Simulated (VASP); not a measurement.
TaSe2, 3 atoms in the cell. Symmetry: P-3m1, No. 164, trigonal system. The conventional cell has a = 3.510 Å, b = 3.510 Å, c = 6.600 Å, α = 90.00°, β = 90.00°, γ = 120.00°. Ta (site symmetry -3m) is surrounded by 6 Se at 2.60 Å. Se (site symmetry 3m) is surrounded by 3 Ta at 2.60 Å. The cell is a database's computed one.

```yaml
Program: VASP 6.6.1
Task: relaxation of cell and atoms
Functional: optB88-vdW
Potentials_or_basis: VASP PAW PBE potentials, release 64 (Ta_pv, Se)
Cutoff: 600 eV
k_mesh: 9 × 9 × 4
Occupations: fermi-dirac, width 0.05 eV
Spin: no spin polarisation
Further_INCAR_settings: ALGO = Normal; EDIFF = 1e-06; IBRION = 2; EDIFFG = -0.01; NSW = 60; ISIF = 3
```

Potentials or basis: VASP PAW PBE potentials, release 64 (Ta_pv, Se).

Run with:

```bash
$ cat potpaw_PBE.64/Ta_pv/POTCAR potpaw_PBE.64/Se/POTCAR > POTCAR
$ mpirun -np 1 vasp_std > vasp.out
```

Hardware: 1 thread of Intel(R) Xeon(R) 6975P-C (Granite Rapids) (shared host).

**Question.** Estimate the wall time of this run.

**Answer.** Run time: 8.3 min on 1 thread of Intel(R) Xeon(R) 6975P-C (Granite Rapids), with other jobs on the host, peak memory 0.49 GiB. Counts: scf iterations 99, k points 43, ion steps 13.
